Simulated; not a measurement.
PdRh: a run of the program with trial settings.

```yaml
crystal:
  lattice:
    - [1.3792149729, 0.7962901359, 4.4952460509]
    - [-1.3792149729, 0.7962901359, 4.4952460509]
    - [0.0, -1.5925802718, 4.4952460509]
  atoms:
    - { symbol: Pd, position: [0.0, 0.0, 0.0] }
    - { symbol: Rh, position: [0.5, 0.5, 0.5] }
basis:
  ecutwfc: 420
kpoints:
  mp_grid: { grid: [6, 6, 6] }
hamiltonian:
  xc: pw92
scf:
  occupations: { method: gaussian, width: 0.1 }
output:
  forces: true
  stress: true
  eigenvalues: true
```

Command:

```bash
dft run input.yaml --threads 1 --pin off --max-ram 1331MiB --backend cpu --events-out ev --progress --plain --runs-dir out
```

Output, shortened (HF is the Harris–Foulkes energy, dr2 the density residual in eV):

```text
basis.fft_grid_basis auto: the FFT boxes are laid along the combinations [[1, 0, -1], [0, 1, -1], [0, 0, 1]] of the cell's own vectors, 2.758, 2.758 and 4.769 Å long. The dense box has 20×20×32 points. Along the cell's own vectors, as sized, it would have 32×32×32, 2.56 times as many. Of the 12 symmetry operations that the crystal satisfies within crystal.symmetry.tolerance (time reversal apart …
Pseudopotential: Pd, paw, valence charge 18, recommended cutoff 420 eV (normal)
Pseudopotential: Rh, paw, valence charge 17, recommended cutoff 420 eV (normal)
Crystal: 2 atoms, lattice volume = 29.622 Å³
Basis set: ecut = 420 eV, 555 PW (Γ), FFT grids on a1−a3, a2−a3, a3
Bands: 22, of which v1, the nominal top of the filled ones, is band 18 counted from 1 (17 counted from 0)
Symmetry: 12 space group operations
Space group: R-3m (ITA 166), of the structure as read, at distance tolerance 3.1e-5 Å
k-points: 32 of 216
PAW frozen core: Pd, regenerated for the run's functional, and the local potential with it (the file was generated under x = pbe(κ = 0.804, μ = 0.2195), c = pbe(β = 0.0667))
PAW frozen core: Rh, regenerated for the run's functional, and the local potential with it (the file was generated under x = pbe(κ = 0.804, μ = 0.2195), c = pbe(β = 0.0667))
Initial density: superposition of atomic densities, corrected by the library's trained network
SCF iter   1: HF=-13122.923363 eV  Δρ=2.45e-2  dr2=2.21e-1
SCF iter   2: HF=-13122.903199 eV  Δρ=8.81e-3  dr2=3.27e-2
SCF iter   3: HF=-13122.899064 eV  Δρ=2.43e-3  dr2=2.53e-3
SCF iter   4: HF=-13122.898707 eV  Δρ=5.02e-4  dr2=2.06e-4
SCF iter   5: HF=-13122.898686 eV  Δρ=1.61e-4  dr2=1.50e-5
SCF iter   6: HF=-13122.898687 eV  Δρ=4.17e-5  dr2=5.20e-7
SCF iter   7: F=-13122.898687 eV  HF=-13122.898687 eV  Δρ=1.39e-5  dr2=3.82e-8
SCF 1 converged in 7 iterations: F = -13122.898687 eV  dr2 = 3.82e-8
SCF converged after 7 iterations
Free energy (F): -13122.898687 eV
E sigma→0 (E₀):  -13122.887375 eV
Entropy (-TS):   -0.022624 eV (-11.312 meV/atom)
Fermi energy:    19.653784 eV
--- Forces (eV/Å), atoms counted from 1 ---
  atom   1  Pd     0.00000000    -0.00000000     0.00000000
  atom   2  Rh     0.00000000     0.00000000    -0.00000000
--- Stress (GPa, compression-positive) ---
      -17.164527       0.000000      -0.000000
        0.000000     -17.164527      -0.000000
       -0.000000      -0.000000     -18.053393
  P = ⅓ Tr σ = -17.4608 GPa (-174.608 kbar)
```

These settings were drawn at random to show what each does; none of the numbers is a converged property of the crystal.

Of two timed runs behind this (inputs of 2 atoms), the shorter took 1.9 s of wall time and the longer 2.7 s, on one thread (processor not recorded). For example: PBE single point, 2.7 s. The program was a development build.
